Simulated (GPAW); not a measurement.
# PtS (P4_2/mmc) in GPAW: single point with LDA+U

Aim: the single point of PtS with LDA+U.

Everything below comes from runs of GPAW 26.7.0. Logs are shortened: lines on timing, memory, paths and dates and some standing lists are left out, and cuts for length are marked. The log counts tension as positive stress, the text compression.

**1. The crystal as given**

It takes space group P4_2/mmc (No. 131, tetragonal). Conventional cell: a = 3.494 Å, b = 3.494 Å, c = 6.116 Å, α = 90.00°, β = 90.00°, γ = 90.00°. Pt (site symmetry mmm) has 4 S at 2.32 Å as nearest neighbours. Around S (site symmetry -4m2) lie 4 Pt at 2.32 Å.

The cell comes from a database or a generator and needn't be the stable form of this composition.

**2. Single point, LDA+U**

run.py

```python
from ase.dft.bandgap import bandgap
from ase.io import read, write
from ase.units import GPa
from gpaw import GPAW, PW, setup_paths

setup_paths.insert(0, '.')

atoms = read('POSCAR')

calc = GPAW(mode=PW(500),
            xc='LDA',
            kpts={'size': (6, 6, 3), 'gamma': True},
            occupations={'name': 'fermi-dirac', 'width': 0.05},
            setups={'Pt': ':d,6.2'},
            nbands=39,
            maxiter=120,
            txt='gpaw.txt')
atoms.calc = calc
energy = atoms.get_potential_energy()
forces = atoms.get_forces()
stress = atoms.get_stress()
calc.write('gs.gpw')
write('result.traj', atoms)
print(f'Energy: {energy:.6f} eV')
print('Forces (eV/A):')
print(forces.round(4))
print('Stress (GPa):', (stress / GPa).round(3))
print('Fermi level:', round(calc.get_fermi_level(), 4), 'eV')
print(f'Gap: {bandgap(calc)[0]:.4f} eV, direct: {bandgap(calc, direct=True)[0]:.4f} eV')
```

POSCAR

```
PtS
1.0
    3.4944617300      0.0000000000      0.0000000000
    0.0000000000      3.4944617300      0.0000000000
    0.0000000000      0.0000000000      6.1162938900
Pt S
2 2
Direct
    0.0000000000      0.5000000000      0.0000000000
    0.5000000000      0.0000000000      0.5000000000
    0.0000000000      0.0000000000      0.2500000000
    0.0000000000      0.0000000000      0.7500000000
```

Potentials or basis: PAW data sets generated in the run's folder for this functional, pw.

Started as:

```console
$ gpaw-setup -f LDA Pt S
$ OMP_NUM_THREADS=1 python run.py
```

gpaw.txt:

```text
__  _  _
 | _ |_)|_||  |
 |__||  | ||/\| - 26.7.0

Input parameters:
  mode=PW(ecut=500.0),
  kpts=MonkhorstPack(size=(6, 6, 3), gamma=True),
  maxiter=120,
  nbands=39,
  occupations=Occupations(name='fermi-dirac', width=0.05),
  setups={'Pt': ':d,6.2'},
  xc=XC(name='LDA')

Diagonalizing LCAO Hamiltonian
Converting LCAO to pw mode
   .--------.
  /|        |
 * |        |
 | |        |
 S |        |
 | |        |
 | | Pt     |
 | |        |
 S .--------.
 |Pt       /
 *--------*

Atoms  # Å, Bohr magnetons
|   | symbol |        x |        y |        z |    initial magnetic moments |
|---|--------|----------|----------|----------|-----------------------------|
| 0 |     Pt | 0.000000 | 1.747231 | 0.000000 | ( 0.0000,  0.0000,  0.0000) |
| 1 |     Pt | 1.747231 | 0.000000 | 3.058147 | ( 0.0000,  0.0000,  0.0000) |
| 2 |      S | 0.000000 | 0.000000 | 1.529073 | ( 0.0000,  0.0000,  0.0000) |
| 3 |      S | 0.000000 | 0.000000 | 4.587220 | ( 0.0000,  0.0000,  0.0000) |

Unit cell  # Å
| periodic |        x |        y |        z |  lengths |    angles |
|----------|----------|----------|----------|----------|-----------|
|      yes | 3.494462 | 0.000000 | 0.000000 | 3.494462 | 90.000000 |
|      yes | 0.000000 | 3.494462 | 0.000000 | 3.494462 | 90.000000 |
|      yes | 0.000000 | 0.000000 | 6.116294 | 6.116294 | 90.000000 |

Number of symmetries: 8
Symmetry operations  # r_c * U_cc + t_c -> r_c
|   | kind |            matrix            |
|---|------|------------------------------|
| 0 |  E   |  1, 0, 0,  0, 1, 0,  0, 0, 1 |
| 1 |  σ   |  1, 0, 0,  0, 1, 0,  0, 0,-1 |
| 2 |  σ   |  1, 0, 0,  0,-1, 0,  0, 0, 1 |
| 3 |  C2  |  1, 0, 0,  0,-1, 0,  0, 0,-1 |
| 4 |  σ   | -1, 0, 0,  0, 1, 0,  0, 0, 1 |
| 5 |  C2  | -1, 0, 0,  0, 1, 0,  0, 0,-1 |
| 6 |  C2  | -1, 0, 0,  0,-1, 0,  0, 0, 1 |
| 7 |  i   | -1, 0, 0,  0,-1, 0,  0, 0,-1 |

BZ-sampling:
  Number of BZ points: 108
  Number of IBZ points: 32

  Monkhorst-Pack size: [6, 6, 3]
  Monkhorst-Pack shift: [0.08333333333333333, 0.08333333333333333, 0.0]

K-points  # in reciprocal-cell coordinates
|     |                                coordinates |     weight |
|-----|--------------------------------------------|------------|
|   0 | (  0.00000000,   0.00000000,   0.00000000) | 0.00925926 |
|   1 | (  0.00000000,   0.00000000,   0.33333333) | 0.01851852 |
|   2 | (  0.00000000,   0.16666667,   0.00000000) | 0.01851852 |
|   3 | (  0.00000000,   0.16666667,   0.33333333) | 0.03703704 |
|   4 | (  0.00000000,   0.33333333,   0.00000000) | 0.01851852 |
|   5 | (  0.00000000,   0.33333333,   0.33333333) | 0.03703704 |
|   6 | (  0.00000000,   0.50000000,   0.00000000) | 0.00925926 |
|   7 | (  0.00000000,   0.50000000,   0.33333333) | 0.01851852 |
|   8 | (  0.16666667,   0.00000000,   0.00000000) | 0.01851852 |
|   9 | (  0.16666667,   0.00000000,   0.33333333) | 0.03703704 |
| ... |                                            |            |
|  31 | (  0.50000000,   0.50000000,   0.33333333) | 0.01851852 |

Plane wave coefficients: 1910
Cutoff: 500.0 eV

Spin-components: 1 (collinear spins)
Bands:           39
Projectors:      22
Spin-degeneracy: 2
Datatype:        complex128

Parallelization:
  kpt:    1
  domain: 1
  band:   1

Density:
  Valence electrons: 44.0
  Components: 1
  Grid points: [20 20 32]
  Charge: 0.0  # |e|

Potential:
  Grid points: [20 20 32]

species:
  Pt:
    name:    Platinum
    Z:       78.0
    valence: 16
    core:    62
    charge:  0.0  # [|e|]
    Hubbard: {U: 6.2,  # eV
              l: 2,
              scale: True}
    compensation charges:
      type: gauss
      rc: 0.41  # [Å]
      lmax: 2
    cutoffs:
      filter: 2.26  # [Å]
      core: 2.26  # [Å]
    projectors
    | kind |    occ | energy [eV] | rcut [Å] |
    |------|--------|-------------|----------|
    |   6s |  1.000 |      -5.930 |    1.307 |
    |   5p |  6.000 |     -56.318 |    1.371 |
    |   6p |  0.000 |      -0.962 |    1.371 |
    |   5d |  9.000 |      -6.387 |    1.307 |
    |    s |        |      21.281 |    1.307 |
    |    d |        |      20.825 |    1.307 |

    Using partial waves for Pt as LCAO basis

  S:
    name:    Sulfur
    Z:       16.0
    valence: 6
    core:    10
    charge:  0.0  # [|e|]
    compensation charges:
      type: gauss
      rc: 0.24  # [Å]
      lmax: 2
    cutoffs:
      filter: 1.77  # [Å]
      core: 1.66  # [Å]
    projectors
    | kind |    occ | energy [eV] | rcut [Å] |
    |------|--------|-------------|----------|
    |   3s |  2.000 |     -17.278 |    0.974 |
    |   3p |  4.000 |      -7.106 |    0.979 |
    |    s |        |       9.933 |    0.974 |
    |    p |        |      20.105 |    0.979 |
    |    d |        |       0.000 |    0.900 |

    Using partial waves for S as LCAO basis

Reference energy: -1021842.665624  # eV

eigensolver:
  PPCG
  Converge bands: occupied
  niter=2

density mixing:
  MSR1-Mixer
  Pratt-step length: 0.05
  Maximum mixing coefficient: 0.75
  Old densities: 10
  SVD Regularization: 0.005
  Good broyden scale: 1.0
  Trust region scale: 1.0
  Backstep threshold: 4.0
  History deletion threshold: 6.0
  Fourier metric: weight=20.0, sigma=0.015

occupation numbers:
  Fermi-Dirac:
    width: 0.0500  # eV

poisson solver:
  ecut: 4000.0  # eV

xc functional:
  name: None

convergence criteria:
- Maximum [total energy] change in last 3 cyles: 0.0005 eV / valence electron
- Maximum integral of absolute [dens]ity change: 0.0001 electrons / valence electron
- Maximum integral of absolute [eigenst]ate change: 4e-08 eV^2 / valence electron
maximum number of iterations: 120

SCF iterations
|iter     | |      energy | eigst |  dens |
|---------|-|-------------|-------|-------|
|iter:   1| |  -22.245120 | +0.45 |       |
|iter:   2| |  -22.521108 | -1.30 | -1.33 |
|iter:   3| |  -26.490329 | -1.06 | -1.33 |
|iter:   4| |  -23.049249 | -1.22 | -1.07 |
|iter:   5| |  -23.244956 | -2.35 | -1.75 |
|iter:   6| |  -23.343270 | -2.97 | -2.08 |
|iter:   7| |  -23.351295 | -3.57 | -2.41 |
|iter:   8| |  -23.352553c| -4.78 | -2.91 |
|iter:   9| |  -23.353262c| -4.88 | -3.24 |
|iter:  10| |  -23.353275c| -6.42 | -3.85 |
|iter:  11| |  -23.353277c| -7.50c| -4.25c|

Converged in 11 steps
Energy contributions relative to reference atoms: (reference = -1021842.665624)

Energy contributions:
  Kinetic:          54.773947
  Coulomb:         -48.768794
  Zero:             -2.194767
  External:          0.000000
  Xc:              -27.163662
  Entropy:          -0.000000
  Spinorbit:         0.000000
  ----------------------------
  Free energy:     -23.353277
  Extrapolated:    -23.353277

dipole moment: (-34.076390, -34.076384, -20.584399)  # |e|*Ang

Fermi level: 6.847
Eigenvalues  # (at kpt = [0.000, 0.000, 0.000])
| band index |      eig [eV] | occ [0-2] |
|------------|---------------|-----------|
|          0 |       -44.426 |     2.000 |
|        ... |               |           |
|         14 |         2.616 |     2.000 |
|         15 |         2.852 |     2.000 |
|         16 |         2.893 |     2.000 |
|         17 |         2.893 |     2.000 |
|         18 |         3.811 |     2.000 |
|         19 |         4.318 |     2.000 |
|         20 |         4.318 |     2.000 |
|         21 |         5.576 |     2.000 |
|         22 |        10.120 |     0.000 |
|         23 |        10.282 |     0.000 |
|         24 |        10.282 |     0.000 |
|         25 |        12.071 |     0.000 |
|         26 |        13.715 |     0.000 |
|         27 |        13.964 |     0.000 |
|         28 |        14.680 |     0.000 |
|         29 |        14.680 |     0.000 |
|        ... |               |           |
|         38 |        24.096 |     0.000 |

Gap: 1.799 eV
Transition (v -> c):
  (s=0, k=6, n=21, [0.00, 0.50, 0.00]) -> (s=0, k=30, n=22, [0.50, 0.50, 0.00])
Direct/indirect transitions are different
Direct gap: 2.204 eV
Transition at: (s=0, k=30, n=21, [0.50, 0.50, 0.00])

Forces  # eV/Ang
|       x |       y |        z |
|---------|---------|----------|
| 0.00000 | 0.00000 |  0.00000 |  # Pt   0
| 0.00000 | 0.00000 |  0.00000 |  # Pt   1
| 0.00000 | 0.00000 | -0.00083 |  # S    2
| 0.00000 | 0.00000 |  0.00083 |  # S    3

Stress tensor  # eV/Ang^3
|        x |        y |        z |
|----------|----------|----------|
| 0.028986 | 0.000000 | 0.000000 |
| 0.000000 | 0.028987 | 0.000000 |
| 0.000000 | 0.000000 | 0.035882 |

# Writing to gs.gpw (mode='')
```

It took 46 s on 1 thread of Arm Neoverse V1, shared host; peak memory 0.19 GiB.

What came out:

```
Free energy            : -23.3533 eV
Pressure               : -5.0 GPa
Band gap on the k mesh : 1.80 eV, indirect (least direct gap 2.20 eV)
```

Stress tensor (GPa, compression positive):
```
-4.64  0.00  0.00
 0.00 -4.64  0.00
 0.00  0.00 -5.75
```

Levels at points of the mesh, in eV from the valence-band top:
| k point | band 19 | band 20 | band 21 | band 22 | band 23 | band 24 | band 25 | band 26 |
| --- | --- | --- | --- | --- | --- | --- | --- | --- |
| (0.00, 0.00, 0.00) | -2.12 | -1.62 | -1.62 | -0.36 | 4.19 | 4.35 | 4.35 | 6.14 |
| (0.00, 0.50, 0.00) | -2.95 | -1.26 | -1.09 | 0.00 | 2.39 | 3.81 | 3.98 | 6.06 |
| (0.50, 0.00, 0.00) | -2.95 | -1.26 | -1.09 | 0.00 | 2.39 | 3.81 | 3.98 | 6.06 |
| (0.50, 0.50, 0.00) | -2.68 | -2.68 | -0.40 | -0.40 | 1.80 | 2.36 | 5.41 | 6.52 |

Caveat: the cutoff is short for stress and forces, so pressures can be off by a GPa or more; spin-orbit coupling is left out, which moves the levels of the heavy elements; an odd mesh through Γ misses points on the zone boundary, where band edges often lie.
